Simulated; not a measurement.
P₃N₅ (started from an entry of an open crystallographic database) at its r2SCAN geometry, run at 2 levels of theory. Calculated for a static, non-magnetic cell.

The r2SCAN input:
```yaml
crystal:
  lattice:
    - [-1.3077547049, 6.4664167298, 2.2161778596]
    - [1.3077547049, -6.4664167298, 2.2161778596]
    - [1.3077547049, 6.4664167298, -2.2161778596]
  atoms:
    - { symbol: P, position: [0.8616475689, 0.5439994163, 0.3176481526] }
    - { symbol: P, position: [0.2263512638, 0.5439994163, 0.6823518474] }
    - { symbol: P, position: [0.6971664823, 0.6971664823, 0.0] }
    - { symbol: "N", position: [0.8164541448, 0.9203165451, 0.8961375997] }
    - { symbol: "N", position: [0.0241789454, 0.9203165451, 0.1038624003] }
    - { symbol: "N", position: [0.5000622906, 1.0000622906, 0.5] }
    - { symbol: "N", position: [0.4951858569, 0.2702696521, 0.2249162047] }
    - { symbol: "N", position: [0.0453534474, 0.2702696521, 0.7750837953] }
kpoints:
  mp_grid: { grid: [12, 12, 12] }
  band_path:
    path:
      - [0.0, 0.0, 0.0]
      - [0.5, -0.5, 0.5]
      - [0.2602250446, -0.2602250446, 0.7397749554]
      - [-0.2602250446, 0.2602250446, 0.2602250446]
      - [0.2793644488, 0.2793644488, -0.2793644488]
      - [0.7206355512, -0.2793644488, 0.2793644488]
      - [0.0, 0.5, 0.0]
      - [0.25, 0.25, 0.25]
      - [0.5, 0.0, 0.0]
      - [0.416667, -0.421875, -0.416667]
      - [-0.078125, 0.466146, 0.075521]
    npoints: 1
hamiltonian:
  xc: r2scan
scf:
  occupations: { method: fixed }
  n_extra_bands: 6
output:
  forces: true
  stress: true
  eigenvalues: true
```

Main results, then, where recorded, the levels near the gap in eV from the Fermi energy (columns number the bands from 0), one row a point of the path (Γ, X, F₀, Σ₀, Λ₀, G₀, R, W, S, (0.417, -0.422, -0.417), (-0.078, 0.466, 0.076)):
```
Crystal: 8 atoms, lattice volume = 74.964 Å³
Symmetry: 4 space group operations
Space group: Imm2 (ITA 44)
```
```
Basis set: ecut = 500 eV, 1923 PW (Γ), FFT grids on a1+a2, a2+a3, a3
k-points: 280 of 1728 (time reversal used)
SCF 1 converged in 8 iterations: F = -4204.220907 eV  dr2 = 9.03e-9
Free energy (F): -4204.220907 eV
Fermi energy:    9.607779 eV
--- Forces (eV/Å), atoms counted from 1 ---
  atom   1  P       0.00000      0.00374    -0.00188
  atom   2  P       0.00000    -0.00374    -0.00188
  atom   3  P       0.00000      0.00000      0.00114
  atom   4  N       0.00000    -0.00208      0.00108
  atom   5  N       0.00000      0.00208      0.00108
  atom   6  N       0.00000      0.00000    -0.00086
  atom   7  N       0.00000      0.00004      0.00066
  atom   8  N       0.00000    -0.00004      0.00066
--- Stress (GPa, compression-positive) ---
        0.016568       0.000000       0.000000
        0.000000       0.000554       0.000000
        0.000000       0.000000       0.018260
  P = ⅓ Tr σ = 0.0118 GPa (0.118 kbar)
```
```tsv
band_17	band_18	band_19	band_20	band_21	band_22
-2.017	-1.578	-1.041	4.221	4.350	6.309
-2.060	-1.999	-0.041	3.873	4.739	5.603
-2.002	-1.801	-1.299	3.848	3.920	5.050
-2.002	-1.801	-1.299	3.848	3.920	5.050
-2.061	-1.825	-0.566	4.233	4.361	5.894
-2.061	-1.825	-0.566	4.233	4.361	5.894
-2.010	-1.060	-0.800	3.241	4.626	5.944
-2.030	-1.113	-0.778	3.354	4.395	6.092
-2.058	-2.004	-0.705	4.237	4.396	5.986
-2.118	-1.806	0.000	5.325	5.571	7.065
-1.905	-1.277	-0.781	3.216	4.497	6.253
```

r2SCAN gives an indirect gap of 3.22 eV, from k = (0.417, -0.422, -0.417) to k = (-0.078, 0.466, 0.076); the least direct gap is 3.91 eV at X.

HSE06. Against the first input these blocks differ (the band path and keys that only write files left aside):
```yaml
kpoints:
  mp_grid: { grid: [6, 6, 6] }
hamiltonian:
  xc: hse06
```

```
Basis set: ecut = 420 eV, 1475 PW (Γ), FFT grids on a1+a2, a2, a2+a3
k-points: 46 of 216 (time reversal used)
SCF 1 stopped early in 4 iterations: F = -4188.376637 eV  dr2 = 6.87e-5
Exchange kernel: α = 0.2500, screened, ω = 0.2079 Å⁻¹, Wigner–Seitz truncation, v(0) = 1042.2027 eV·Å³, q-mesh 6×6×6
SCF 2 stopped early in 6 iterations: F = -4189.756752 eV  dr2 = 1.90e-6
hybrid outer 1: dexx = +1.919e-2 eV, tail = 2.89e-5 eV
SCF 3 converged in 5 iterations: F = -4189.756758 eV  dr2 = 1.89e-9
hybrid outer 2: dexx = +4.859e-7 eV, tail = 1.17e-8 eV, Δε = 1.55e-3 eV, ΔF = 1.16e-2 eV/Å
SCF 4 converged in 2 iterations: F = -4189.756758 eV  dr2 = 6.06e-10
hybrid outer 3: dexx = +5.711e-10 eV, tail = 1.26e-9 eV, Δε = 5.93e-5 eV, ΔF = 1.09e-4 eV/Å
Free energy (F): -4189.756758 eV
Fermi energy:    8.912577 eV
--- Forces (eV/Å), atoms counted from 1 ---
  atom   1  P       0.00000    -0.05008    -0.05497
  atom   2  P       0.00000      0.05008    -0.05497
  atom   3  P       0.00000      0.00000      0.03435
  atom   4  N       0.00000    -0.13010      0.09370
  atom   5  N       0.00000      0.13010      0.09370
  atom   6  N       0.00000      0.00000      0.14641
  atom   7  N       0.00000    -0.05301    -0.12909
  atom   8  N       0.00000      0.05301    -0.12909
--- Stress (GPa, compression-positive) ---
       -3.757395       0.000000       0.000000
        0.000000      -2.060624       0.000000
        0.000000       0.000000      -1.800726
  P = ⅓ Tr σ = -2.5396 GPa (-25.396 kbar)
```
```tsv
band_17	band_18	band_19	band_20	band_21	band_22
-1.920	-1.575	-1.019	5.250	5.305	7.287
-1.962	-1.902	-0.011	4.809	5.787	6.549
-2.056	-1.816	-1.318	4.807	4.869	6.001
-2.056	-1.816	-1.318	4.807	4.869	6.001
-1.966	-1.841	-0.543	5.208	5.366	6.867
-1.966	-1.841	-0.543	5.208	5.366	6.867
-2.029	-1.067	-0.798	4.183	5.612	6.935
-2.050	-1.127	-0.771	4.301	5.368	7.093
-2.013	-1.962	-0.684	5.224	5.386	6.966
-2.099	-1.788	0.030	6.356	6.646	8.064
-1.922	-1.293	-0.777	4.158	5.476	7.264
```

With HSE06 the valence top lies at k = (0.417, -0.422, -0.417) and the conduction bottom at k = (-0.078, 0.466, 0.076), 4.13 eV higher; the smallest vertical gap, at X, is 4.82 eV. The mean pressure at these positions is -2.5 GPa, compression counted positive. The stress of a hybrid is loosely converged here.

Small level splittings and stresses of the hybrids carry the error of their coarser meshes.

Totals of different functionals can't be compared.

Cost: 5 timed runs behind this (inputs of 8 atoms) took 23 s to 4 min of wall time each (median 2 min), on 2 threads of AMD EPYC 7R13 (Zen 3), plus one NVIDIA H100 GPU for one of the runs. Of these: r2SCAN single point, 44 s on 2 threads; r2SCAN relaxation, 2 min on 2 threads; HSE06 single point, 4 min on one NVIDIA H100 GPU, with 2 threads. This isn't a like-for-like benchmark. The hosts were shared with other jobs. The program was a development build.
